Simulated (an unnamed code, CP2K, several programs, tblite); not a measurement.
Energy against volume for RbO3I (R3m) from a database structure, at fixed shape and fractional coordinates, computed by several methods (PBE and r2SCAN, where shown, with plane waves in the unnamed code); the cell shown is that of r2SCAN. With free coordinates or axes held, a curve is too stiff, and on another method's shape its minimum isn't the method's own volume. The symmetry is R3m (No. 160, trigonal); a = 6.404 Å, c = 7.908 Å in the conventional setting, 18.72 Å³ an atom. Rb has 12 O at 3.09–3.40 Å; I has 3 O at 1.82 Å; O has 1 I at 1.82 Å and 4 Rb at 3.09–3.40 Å. No spin polarisation and no zero-point or thermal motion. Energies count from each curve's lowest point; fits are third-order Birch-Murnaghan.

```cif
data_structure
_symmetry_space_group_name_H-M 'P 1'
_symmetry_Int_Tables_number 1
_cell_length_a 4.5407
_cell_length_b 4.5407
_cell_length_c 4.5407
_cell_angle_alpha 89.683
_cell_angle_beta 89.683
_cell_angle_gamma 89.683
_cell_volume 93.62
loop_
_atom_site_label
_atom_site_type_symbol
_atom_site_fract_x
_atom_site_fract_y
_atom_site_fract_z
_atom_site_occupancy
Rb1 Rb 0.51326 0.51326 0.51326 1
I1 I 0.00089 0.00089 0.00089 1
O1 O 0.03697 0.60361 0.03697 1
O2 O 0.03697 0.03697 0.60361 1
O3 O 0.60361 0.03697 0.03697 1
```

light PBE (260 eV, its own mesh), on the shape of the cell shown:

| V (Å³/atom) | E (meV/atom) |
| --- | --- |
| 17.226 | 74.40 |
| 17.975 | 46.00 |
| 18.724 | 40.75 |
| 19.473 | 46.74 |
| 20.222 | 0.00 |
| 20.971 | 6.49 |

The points scatter about a smooth fit, as a low cutoff and a light mesh can make them, so no fit is quoted.

PBE/SZV (CP2K), on the shape of the cell shown:

| V (Å³/atom) | E (meV/atom) |
| --- | --- |
| 16.477 | 843.62 |
| 17.600 | 537.00 |
| 18.724 | 307.16 |
| 19.847 | 131.81 |
| 20.971 | 0.00 |

The lowest point is an end point, so the minimum isn't bracketed.

**Question.** GFN2-xTB (tblite), on the shape of the cell shown, as a cluster of 60 atoms at the zone centre, gives
```tsv
V (Å³/atom)	E (meV/atom)
16.477	31.81
17.600	0.00
18.724	5.21
19.847	36.22
20.971	84.00
```
What equilibrium volume and bulk modulus follow?

**Answer.** V₀ = 17.95 Å³ an atom and B₀ = 74 GPa.

PBE/DZVP (CP2K), on the shape of the cell shown:
```csv
V (Å³/atom),E (meV/atom)
16.477,303.59
17.600,149.27
18.724,59.14
19.847,12.89
20.971,0.00
```
The lowest point is an end point, so the minimum isn't bracketed.

PBE, on the shape of its own relaxed cell:
```
V (Å³/atom)  E (meV/atom)
     18.811         18.95
     19.412          4.55
     20.012          0.00
     20.612          3.77
     21.213         14.50
```
V₀ = 20.02 Å³ an atom and B₀ = 73 GPa.

Wall-clock times, where recorded: PBE single point in the unnamed code (11 runs, 5 atoms), 0.47 to 2 s each on 2 threads. They ran on Arm Neoverse V2. The times give a sense of scale. The hosts were shared, so the times are rough. The unnamed code was a development build.
